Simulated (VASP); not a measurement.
Set up this calculation in VASP 6.6.1, as the native input.

```yaml
Task: band structure
Functional: PBE
Potentials_or_basis: VASP PAW PBE potentials, release 64 (Sn_d_GW, Sr_sv_GW, O_GW)
Cutoff: 550 eV
k_mesh: 5 × 5 × 5
Occupations: fermi-dirac, width 0.05 eV
Spin: no spin polarisation
Further_INCAR_settings: ALGO = Normal; EDIFF = 1e-06
```

The structure of Sr3SnO lies in POSCAR:

```
Sr3SnO
1.0
    5.1200000000      0.0000000000      0.0000000000
    0.0000000000      5.1200000000      0.0000000000
    0.0000000000      0.0000000000      5.1200000000
Sn Sr O
1 3 1
Direct
    0.0000000000      0.0000000000      0.0000000000
    0.5000000000      0.5000000000      0.0000000000
    0.5000000000      0.0000000000      0.5000000000
    0.0000000000      0.5000000000      0.5000000000
    0.5000000000      0.5000000000      0.5000000000
```

These files were run (other wordings do the same):

INCAR

```
  PREC = Accurate
  ENCUT = 550
  EDIFF = 1E-6
  ISMEAR = -1
  SIGMA = 0.05
  LREAL = False
  LASPH = True
  NELM = 60
  ALGO = Normal
  ISIF = 2
  LWAVE = False
  LCHARG = False
  GGA = PE
```

KPOINTS

```
regular mesh
0
Gamma
  5 5 5
```

KPOINTS_OPT

```
path GXMGRX,MR
15
line-mode
reciprocal
 0.0000000000  0.0000000000  0.0000000000  G
 0.0000000000  0.5000000000  0.0000000000  X

 0.0000000000  0.5000000000  0.0000000000  X
 0.5000000000  0.5000000000  0.0000000000  M

 0.5000000000  0.5000000000  0.0000000000  M
 0.0000000000  0.0000000000  0.0000000000  G

 0.0000000000  0.0000000000  0.0000000000  G
 0.5000000000  0.5000000000  0.5000000000  R

 0.5000000000  0.5000000000  0.5000000000  R
 0.0000000000  0.5000000000  0.0000000000  X

 0.5000000000  0.5000000000  0.0000000000  M
 0.5000000000  0.5000000000  0.5000000000  R
```

Potentials or basis: VASP PAW PBE potentials, release 64 (Sn_d_GW, Sr_sv_GW, O_GW).

Command:

```bash
$ cat potpaw_PBE.64/Sn_d_GW/POTCAR potpaw_PBE.64/Sr_sv_GW/POTCAR potpaw_PBE.64/O_GW/POTCAR > POTCAR
$ mpirun -np 1 vasp_std > vasp.out
```

Results of the run:

* Pressure: 1.4 GPa
* Band gap along the path: none (metal or under the smearing width)

Caveat: spin-orbit coupling is left out, which moves the levels of the heavy elements.

Wall time 4.8 min on 1 thread of Intel(R) Xeon(R) Platinum 8259CL CPU @ 2.50GHz (Skylake/Cascade Lake), with other jobs on the host, peak memory 0.3 GiB.
